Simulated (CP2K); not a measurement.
Crystal: MoPt.

```
CELL_PARAMETERS angstrom
2.82147 0.00000 0.00000
-1.41074 2.44347 0.00000
0.00000 0.00000 4.52709
ATOMIC_POSITIONS crystal
Pt 0.33333 0.66667 0.50000
Mo 0.66667 0.33333 0.00000
```

The cell comes from a database or a generator and needn't be the stable form of this composition.

Base run:

```yaml
Program: CP2K 2026.2
Functional: vdW-DF2
Potentials_or_basis: POTENTIAL_UZH Pt GTH-PBE-q18, Mo GTH-PBE-q14; TZVP-MOLOPT-PBE-GTH basis
Density_cutoff: 9184 eV
k_mesh: 11 × 11 × 6
Occupations: fermi-dirac, width 0.05 eV
Spin: no spin polarisation
```

Its results: band gap on the k mesh none (metal or under the smearing width); pressure 19.5 GPa.

Q: After a change of settings the same cell gave: band gap on the k mesh none (metal or under the smearing width); pressure -3.7 GPa. Which change was it?
A. functional from vdW-DF2 to rev-vdW-DF2
B. functional from vdW-DF2 to r2SCAN
C. functional from vdW-DF2 to PBEsol
D. functional from vdW-DF2 to LDA

A: A.

Caveats: the potentials were made for another functional, which shifts forces and pressure; the basis of atomic orbitals isn't converged, which shifts pressures, moduli and gaps.

Runs at the PBE level aren't shown here.

Timing: 6 timed runs behind this (inputs of 2 atoms) needed 84 s to 4.1 min of wall time each (median 1.7 min), on one thread of Intel Xeon 6975P-C (Granite Rapids). For example: vdW-DF2 single point, 84 s; PBEsol single point, 84 s; rev-vdW-DF2 single point, 2.1 min; r2SCAN single point, 4.1 min. This isn't a like-for-like benchmark. The hosts were shared with other jobs.
